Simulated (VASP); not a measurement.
# MnO (Fm-3m) in VASP: notebook

The runs below take MnO through relaxation of cell and atoms, with PBE.

All numbers are computed with VASP 6.6.1; they aren't measurements. Logs are shortened: lines on timing, memory, paths and dates and some standing lists are left out, and cuts for length are marked.

### Step 1. The crystal as given

The structure is cubic, space group Fm-3m (No. 225). Conventional cell: a = 4.446 Å, b = 4.446 Å, c = 4.446 Å, α = 90.00°, β = 90.00°, γ = 90.00°. Around Mn (site symmetry m-3m) lie 6 O at 2.22 Å. O (site symmetry m-3m) has 6 Mn at 2.22 Å as nearest neighbours.

### Step 2. Relaxation of cell and atoms, PBE, collinear spin, ferromagnetic start

INCAR reads:

```
PREC = Accurate ; ENCUT = 520
EDIFF = 1E-6 ; ISMEAR = 0
SIGMA = 0.1 ; LREAL = False
LASPH = True ; NELM = 120
ALGO = Normal ; ISIF = 3
LWAVE = False ; LCHARG = False
ISPIN = 2 ; MAGMOM = 4 0
LORBIT = 11 ; LMAXMIX = 4
GGA = PE ; IBRION = 2
NSW = 90 ; EDIFFG = -0.01
```

KPOINTS reads:

```
Automatic mesh
0
Gamma
  10 10 10
```

POSCAR reads:

```
MnO
1.0
    0.0000000000      2.2230000000      2.2230000000
    2.2230000000      0.0000000000      2.2230000000
    2.2230000000      2.2230000000      0.0000000000
Mn O
1 1
Direct
    0.0000000000      0.0000000000      0.0000000000
    0.5000000000      0.5000000000      0.5000000000
```

Potentials or basis: VASP PAW PBE potentials, release 64 (Mn_pv, O).

Run with:

```sh
> cat potpaw_PBE.64/Mn_pv/POTCAR potpaw_PBE.64/O/POTCAR > POTCAR
> mpirun -np 1 vasp_std > vasp.out
```

OUTCAR:

```text
PREC = Accurate
   ENCUT = 520
   EDIFF = 1E-6
   ISMEAR = 0
   LREAL = False
   LASPH = True
   NELM = 120
   ISIF = 3
   ISPIN = 2
   LORBIT = 11
   GGA = PE
   IBRION = 2
   NSW = 90
   EDIFFG = -0.01

 ion  position               nearest neighbor table
   1  0.000  0.000  0.000-   2 2.22   2 2.22   2 2.22   2 2.22   2 2.22   2 2.22
   2  0.500  0.500  0.500-   1 2.22   1 2.22   1 2.22   1 2.22   1 2.22   1 2.22

  LATTYP: Found a face centered cubic cell.
 ALAT       =     4.4460000000

  Lattice vectors:

 A1 = (   0.0000000000,   2.2230000000,   2.2230000000)
 A2 = (   2.2230000000,   0.0000000000,   2.2230000000)
 A3 = (   2.2230000000,   2.2230000000,   0.0000000000)

Analysis of symmetry for initial positions (statically):
=====================================================================
 Subroutine PRICEL returns:
 Original cell was already a primitive cell.

 Routine SETGRP: Setting up the symmetry group for a
 face centered cubic supercell.

 Subroutine GETGRP returns: Found 48 space group operations
 (whereof 48 operations were pure point group operations)
 out of a pool of 48 trial point group operations.

The static configuration has the point symmetry O_h .

Analysis of symmetry for dynamics (positions and initial velocities):
=====================================================================
 Subroutine PRICEL returns:
 Original cell was already a primitive cell.

 Routine SETGRP: Setting up the symmetry group for a
 face centered cubic supercell.

 Subroutine GETGRP returns: Found 48 space group operations
 (whereof 48 operations were pure point group operations)
 out of a pool of 48 trial point group operations.

The dynamic configuration has the point symmetry O_h .

Analysis of structural, dynamic, and magnetic symmetry:
=====================================================================
 Subroutine PRICEL returns:
 Original cell was already a primitive cell.

 Routine SETGRP: Setting up the symmetry group for a
 face centered cubic supercell.

 Subroutine GETGRP returns: Found 48 space group operations
 (whereof 48 operations were pure point group operations)
 out of a pool of 48 trial point group operations.

The overall configuration has the point symmetry O_h .

 Subroutine INISYM returns: Found 48 space group operations
 (whereof 48 operations are pure point group operations),
 and found     1 'primitive' translations

----------------------------------------------------------------------------------------

                                     Primitive cell

  volume of cell :      21.9709

  direct lattice vectors                    reciprocal lattice vectors
     0.000000000  2.223000000  2.223000000    -0.224921278  0.224921278  0.224921278
[... 184 lines left out ...]

 val. band max:        7.4642857508   @ k =   0.5000   0.1000   0.0000
 cond. band min:       7.4844016239   @ k =   0.4000   0.0000   0.0000
 fundamental gap:      0.0201158731
 Fermi energy:         7.4750219839

 spin component 1

 k-point     1 :       0.0000    0.0000    0.0000
  band No.  band energies     occupation
      1     -42.8903      1.00000
      2     -42.8903      1.00000
      3     -42.8903      1.00000
      4     -12.7415      1.00000
      5       3.7647      1.00000
      6       3.7647      1.00000
      7       3.7647      1.00000
      8       4.2701      1.00000
      9       4.2701      1.00000
     10       4.2701      1.00000
     11       4.7944      1.00000
     12       4.7944      1.00000
     13       6.9452      1.00000
     14      21.4387      0.00000
[... 403 lines left out ...]
      4     -11.9226      1.00000
      5       0.3619      1.00000
      6       2.2464      1.00000
      7       2.5153      1.00000
      8       3.8057      1.00000
      9       5.2485      1.00000
     10       5.4912      1.00000
     11       5.6559      1.00000
     12       6.0301      1.00000
     13      12.2501      0.00000
     14      16.2496      0.00000
     15      17.6757      0.00000

 [... further k-points ...]

 spin component 2

 k-point     1 :       0.0000    0.0000    0.0000
  band No.  band energies     occupation
      1     -38.2011      1.00000
      2     -38.2011      1.00000
      3     -38.2011      1.00000
      4     -12.2946      1.00000
      5       4.1561      1.00000
      6       4.1561      1.00000
      7       4.1561      1.00000
      8       8.2523      0.00000
      9       8.2523      0.00000
     10       8.2523      0.00000
     11       8.2713      0.00000
     12       8.8744      0.00000
     13       8.8744      0.00000
     14      22.1033      0.00000
[... 403 lines left out ...]
      4     -11.4944      1.00000
      5       1.1381      1.00000
      6       3.0279      1.00000
      7       3.2151      1.00000
      8       7.2283      0.99976
      9       9.4941      0.00000
     10       9.7287      0.00000
     11       9.7638      0.00000
     12       9.7646      0.00000
     13      13.8436      0.00000
     14      17.8225      0.00000
     15      19.3992      0.00000

 [... further k-points ...]
[... 5 lines left out ...]
  --------------------------------------------------------------------------------------
  -------------------------------------------------------------------------------------
  Total       -0.0125705     -0.0125705     -0.0125705      0.0000000     -0.0000000      0.0000000
  in kB       -0.9125846     -0.9125846     -0.9125846      0.0000000     -0.0000000      0.0000000
  external PRESSURE =      -0.9125846 kB  Pullay stress =       0.0000000 kB

 VOLUME and BASIS-vectors are now :
 -----------------------------------------------------------------------------
  energy-cutoff  :      520.00
  volume of cell :       22.07
      direct lattice vectors                 reciprocal lattice vectors
    -0.000000000  2.226313819  2.226313819    -0.224586487  0.224586487  0.224586487
     2.226313819 -0.000000000  2.226313819     0.224586487 -0.224586487  0.224586487
     2.226313819  2.226313819  0.000000000     0.224586487  0.224586487 -0.224586487

 POSITION                                       TOTAL-FORCE (eV/Angst)
 -----------------------------------------------------------------------------------
      2.22631      4.45263      2.22631        -0.000000      0.000000      0.000000
      2.22631      2.22631      2.22631         0.000000     -0.000000     -0.000000
 -----------------------------------------------------------------------------------
    total drift:                               -0.000000     -0.000000      0.000000

  FREE ENERGIE OF THE ION-ELECTRON SYSTEM (eV)
  ---------------------------------------------------
  free  energy   TOTEN  =       -16.4048254755 eV

  energy  without entropy=      -16.4008047800  energy(sigma->0) =      -16.40281513

 reached required accuracy - stopping structural energy minimisation

 total charge

# of ion       s       p       d       tot
------------------------------------------
    1        0.202   6.175   4.973  11.349
    2        1.561   3.414   0.000   4.975
--------------------------------------------------
tot          1.762   9.589   4.973  16.324

 magnetization (x)

# of ion       s       p       d       tot
------------------------------------------
    1        0.034   0.026   4.294   4.354
    2        0.030   0.176   0.000   0.205
--------------------------------------------------
tot          0.064   0.201   4.294   4.559
```

OSZICAR:

```text
N       E                     dE             d eps       ncg     rms          rms(c)
DAV:   1     0.161585836882E+03    0.16159E+03   -0.11280E+04  2820   0.149E+03
DAV:   2    -0.108674681317E+02   -0.17245E+03   -0.16326E+03  3163   0.384E+02
DAV:   3    -0.186542050771E+02   -0.77867E+01   -0.77368E+01  3058   0.916E+01
[... 14 lines left out ...]
DAV:   1    -0.164095883197E+02   -0.48839E-02   -0.87115E-02  2827   0.435E+00    0.650E-01
DAV:   2    -0.164048282511E+02    0.47601E-02   -0.11183E-02  2827   0.157E+00    0.551E-01
DAV:   3    -0.164048935796E+02   -0.65328E-04   -0.11224E-03  2855   0.360E-01    0.198E-01
DAV:   4    -0.164048492816E+02    0.44298E-04   -0.34807E-05  2862   0.533E-02    0.866E-02
DAV:   5    -0.164048248257E+02    0.24456E-04   -0.26236E-05  2883   0.579E-02    0.229E-02
DAV:   6    -0.164048254755E+02   -0.64984E-06   -0.55982E-06  2890   0.267E-02
   2 F= -.16404825E+02 E0= -.16402815E+02  d E =-.121646E-03  mag=     4.8002
```

It took 28 s on 1 thread of AMD EPYC 9R14 (Zen 4), shared host; peak memory 0.13 GiB.

Results:

```
Free energy                                           : -16.4048 eV
Relaxed volume                                        : 11.03 Å³/atom
Relaxed cell                                          : a = 3.148 Å, b = 3.148 Å, c = 3.148 Å, α = 60.00°, β = 60.00°, γ = 60.00°
Space group after relaxing (to 0.05 Å)                : Fm-3m (No. 225)
Energy gained by relaxing                             : 0.1 meV/atom
Ionic steps                                           : 2
Pressure after relaxing                               : -0.1 GPa
Band gap on the k mesh                                : none (metal or under the smearing width)
Net moment                                            : 4.80 μB per cell
Site moments                                          : Mn +4.35; O +0.20 μB
Valence electrons inside the program's atomic spheres : Mn 11.35; O 4.97
```

The path:
| step | energy change (eV) | largest force (eV/Å) | pressure (GPa) | volume (Å³) |
| --- | --- | --- | --- | --- |
| 1 | 0.0000 | 0.0000 | 0.45 | 21.97 |
| 2 | -0.0001 | 0.0000 | -0.09 | 22.07 |

Final structure:
```
CELL_PARAMETERS angstrom
0.00000 2.22631 2.22631
2.22631 0.00000 2.22631
2.22631 2.22631 0.00000
ATOMIC_POSITIONS crystal
Mn 0.00000 0.00000 0.00000
O 0.50000 0.50000 0.50000
```

Levels at points of the mesh, in eV from the Fermi level:
Spin up:
```csv
k point,band 10,band 11,band 12,band 13,band 14,band 15
"(0.00, 0.00, 0.00)",-3.20,-2.68,-2.68,-0.53,13.96,16.30
"(0.50, 0.00, 0.00)",-1.88,0.20,0.20,3.48,7.71,11.86
"(0.50, 0.50, 0.00)",-2.05,-2.05,-1.92,5.00,7.80,10.39
```
Spin down:
| k point | band 3 | band 4 | band 5 | band 6 | band 7 | band 8 | band 9 | band 10 | band 11 | band 12 |
| --- | --- | --- | --- | --- | --- | --- | --- | --- | --- | --- |
| (0.00, 0.00, 0.00) | -45.68 | -19.77 | -3.32 | -3.32 | -3.32 | 0.78 | 0.78 | 0.78 | 0.80 | 1.40 |
| (0.50, 0.00, 0.00) | -45.69 | -18.82 | -7.31 | -4.79 | -4.79 | 1.95 | 2.00 | 2.00 | 3.65 | 3.65 |
| (0.50, 0.50, 0.00) | -45.70 | -18.85 | -6.37 | -4.29 | -4.29 | -0.79 | 1.98 | 2.17 | 2.43 | 2.43 |

Caveat: a cell with one magnetic atom can't hold antiferromagnetic order, which such compounds often take; semilocal functionals often make such compounds metallic where correlation or magnetic order opens a gap, which also shifts bond lengths.

### Step 3. Relaxation of cell and atoms, PBE, collinear spin, ferromagnetic start

This run uses another cell than the first one, of 11.03 Å³/atom, 1.004 times its volume.

INCAR reads:

```
PREC = Accurate ; ENCUT = 520
EDIFF = 1E-7 ; ISMEAR = 0
SIGMA = 0.1 ; LREAL = False
LASPH = True ; NELM = 120
ALGO = Normal ; ISIF = 3
LWAVE = False ; LCHARG = False
ISPIN = 2 ; MAGMOM = 4 0
LORBIT = 11 ; LMAXMIX = 4
GGA = PE ; IBRION = 2
NSW = 60 ; EDIFFG = -0.005
POTIM = 0.3
```

KPOINTS is that of step 2.

POSCAR reads:

```
MnO                                     
1.0
   -0.0000000000      2.2263138186      2.2263138186
    2.2263138186     -0.0000000000      2.2263138186
    2.2263138186      2.2263138186      0.0000000000
  Mn              O             
     1     1
Direct
     1.0000000000000000    0.0000000000000000    1.0000000000000000
     0.5000000000000000    0.5000000000000000    0.5000000000000000
```

Potentials or basis: VASP PAW PBE potentials, release 64 (Mn_pv, O).

Run with:

```sh
> cat potpaw_PBE.64/Mn_pv/POTCAR potpaw_PBE.64/O/POTCAR > POTCAR
> mpirun -np 1 vasp_std > vasp.out
```

It took 31 s on 1 thread of AMD EPYC 9R14 (Zen 4), shared host; peak memory 0.13 GiB.

Results (log left out):

| Property | Result |
| --- | --- |
| Free energy | -16.4050 eV |
| Relaxed volume | 11.02 Å³/atom |
| Relaxed cell | a = 3.147 Å, b = 3.147 Å, c = 3.147 Å, α = 60.00°, β = 60.00°, γ = 60.00° |
| Space group after relaxing (to 0.05 Å) | Fm-3m (No. 225) |
| Energy gained by relaxing | 0.0 meV/atom |
| Ionic steps | 2 |
| Pressure after relaxing | 0.0 GPa |
| Band gap on the k mesh | none (metal or under the smearing width) |
| Net moment | 4.80 μB per cell |
| Site moments | Mn +4.35; O +0.21 μB |
| Valence electrons inside the program's atomic spheres | Mn 11.35; O 4.97 |

Final structure:
```cif
data_structure
_symmetry_space_group_name_H-M 'P 1'
_symmetry_Int_Tables_number 1
_cell_length_a 3.1475
_cell_length_b 3.1475
_cell_length_c 3.1475
_cell_angle_alpha 60.000
_cell_angle_beta 60.000
_cell_angle_gamma 60.000
_cell_volume 22.05
loop_
_atom_site_label
_atom_site_type_symbol
_atom_site_fract_x
_atom_site_fract_y
_atom_site_fract_z
_atom_site_occupancy
Mn1 Mn 0.00000 0.00000 0.00000 1
O1 O 0.50000 0.50000 0.50000 1
```

Levels at points of the mesh, in eV from the Fermi level:
Spin up:
| k point | band 10 | band 11 | band 12 | band 13 | band 14 | band 15 |
| --- | --- | --- | --- | --- | --- | --- |
| (0.00, 0.00, 0.00) | -3.21 | -2.68 | -2.68 | -0.53 | 13.96 | 16.31 |
| (0.50, 0.00, 0.00) | -1.88 | 0.20 | 0.20 | 3.48 | 7.71 | 11.86 |
| (0.50, 0.50, 0.00) | -2.05 | -2.05 | -1.92 | 5.00 | 7.81 | 10.39 |
Spin down:
```tsv
k point	band 4	band 5	band 6	band 7	band 8	band 9	band 10	band 11
(0.00, 0.00, 0.00)	-19.78	-3.32	-3.32	-3.32	0.77	0.77	0.77	0.80
(0.50, 0.00, 0.00)	-18.83	-7.32	-4.80	-4.80	1.95	1.99	1.99	3.65
(0.50, 0.50, 0.00)	-18.86	-6.37	-4.30	-4.30	-0.79	1.98	2.17	2.43
```

Caveat: a cell with one magnetic atom can't hold antiferromagnetic order, which such compounds often take; semilocal functionals often make such compounds metallic where correlation or magnetic order opens a gap, which also shifts bond lengths.

[end of part 1 of 3]
